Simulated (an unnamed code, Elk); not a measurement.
MgF2: how strain makes field gradients

```yaml
crystal:
  lattice:
    - [4.62130, 0.00000, 0.00000]
    - [0.00000, 4.62130, 0.00000]
    - [0.00000, 0.00000, 3.01590]
  atoms:
    - { symbol: Mg, position: [0.00000, 0.00000, 0.00000] }
    - { symbol: Mg, position: [0.50000, 0.50000, 0.50000] }
    - { symbol: F, position: [0.30280, 0.30280, 0.00000] }
    - { symbol: F, position: [0.19720, 0.80280, 0.50000] }
    - { symbol: F, position: [0.69720, 0.69720, 0.00000] }
    - { symbol: F, position: [0.80280, 0.19720, 0.50000] }
```

Atom numbers follow the list: Mg1, Mg2, F3, F4, F5, F6.

The conventional cell has a = 4.621 Å, b = 4.621 Å, c = 3.016 Å, α = 90.00°, β = 90.00°, γ = 90.00°. Around Mg (atom 1) lie 6 F at 1.98 Å. Around F (atom 3) lie 3 Mg at 1.98 Å.

The cell comes from COD entry 9007534, which wasn't checked; take it as a given geometry.

Level of theory: DFT, PBE, all-electron APW+lo, Dirac cores, scalar-relativistic bands (Elk 11.2.3 with local patches).

Sampling and basis: a Γ-centred 5×5×7 k mesh, Fermi–Dirac smearing of 0.0272 eV, R·Kmax = 7.5 on the mean sphere radius, lmax = 10, no spin polarisation; local orbitals for empty d or f shells were added to the species files; the unnamed code's LAPW agrees with Elk's plain run of this crystal within 0.15 eV in the gap (where the two part, Elk's levels and gaps are left out).

The strain is applied along the Cartesian axes of the cell as listed (the other components stay zero). Fractional coordinates are held (clamped ions).

The columns are Cartesian components of the electric field gradient at the nuclei, in 10²¹ V/m².

Only quantities that a quadratic follows smoothly over the whole series are listed; rougher ones are left out.

```csv
εzz,Vzz at Mg1,Vzz at F3
-0.0300,-0.56,1.20
-0.0200,-0.53,1.33
-0.0100,-0.50,1.44
0.0000,-0.46,1.55
0.0300,-0.35,1.84
```

(1) Fit the series and give the gradient–strain slopes.

(2) One run, at εzz = 0.0200, is withheld. Predict its row.

Answers

(1) Least-squares fits y = p0 + p1 x + p2 x² to the rows give Vzz at Mg1: p1 = 3.52, p2 = 8.3; Vzz at F3: p1 = 10.6, p2 = -34. The slopes p1 are in 10²¹ V/m² per unit strain, for clamped ions.

(2) The fits give -0.39, 1.75; the run gave -0.39, 1.75.

Wall-clock with 6 atoms in the input: unnamed code, 16 s, on 2 threads. The hosts were shared, and the unnamed code was a development build.
